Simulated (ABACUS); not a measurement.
Crystal: NiO2.

```xyz
3
Lattice="2.7988 0.0000 0.0000 -1.3994 2.4238 0.0000 0.0000 0.0000 4.6183" Properties=species:S:1:pos:R:3 pbc="T T T"
Ni    0.0000    0.0000    2.3091
O     0.0000    1.6159    1.3576
O     1.3994    0.8079    3.2607
```

The cell comes from a database or a generator and needn't be the stable form of this composition.

- Program: ABACUS 3.10.1
- Task: single point
- Functional: PBE
- Potentials or basis: PseudoDojo NC SR 0.4.1 PBE standard
- Cutoff: 1361 eV
- Density cutoff: 5442 eV
- Basis: DZP LCAO (the cutoffs set its grid)
- k mesh: 11 × 11 × 6
- Occupations: fermi-dirac, width 0.05 eV
- Spin: collinear spin, ferromagnetic start
- Starting moments: [1.0, 0.0, 0.0] μB

On this cell: pressure 4.8 GPa; largest force 0.177 eV/Å; net moment 0.00 μB per cell; band gap on the k mesh 0.85 eV, indirect (least direct gap 1.13 eV).

The same run follows on a disturbed copy (atoms moved at random, drawn with an rms of 0.05 Å):

```xyz
3
Lattice="2.7988 0.0000 0.0000 -1.3994 2.4238 0.0000 0.0000 0.0000 4.6183" Properties=species:S:1:pos:R:3 pbc="T T T"
Ni    0.0220    0.0614    2.2762
O    -0.0335    1.6436    1.3483
O     1.4425    0.8056    3.2880
```

**Question.** What does the disturbed cell give?

**Answer.** The energy moves by +26.6 meV/atom; pressure 3.4 GPa; largest force 1.749 eV/Å; net moment 0.00 μB per cell; band gap on the k mesh 0.76 eV, indirect (least direct gap 1.03 eV).

Forces in eV/Å, atoms in the order of the input:
```
Ni  -0.450 -1.075  1.304
O    0.743  0.410 -0.589
O   -0.293  0.664 -0.715
```

Stress tensor (GPa, compression positive):
```
 5.01 -1.99 -4.99
-1.99  4.54  1.47
-4.99  1.47  0.53
```

Caveats: the atomic orbitals were generated for these runs and aren't a published set; an odd mesh through Γ misses points on the zone boundary, where band edges often lie; the basis of atomic orbitals isn't converged, which shifts pressures, moduli and gaps.

Cost: of two timed runs behind this (PBE single point; inputs of 3 atoms), the shorter needed 23 s of wall time and the longer 51 s, on 4 MPI ranks of Intel Xeon at 2.6 GHz (Ice Lake). Launch command: `OMP_NUM_THREADS=1 mpirun -np 4 abacus > log`. The hosts were shared with other jobs, which can slow a run.
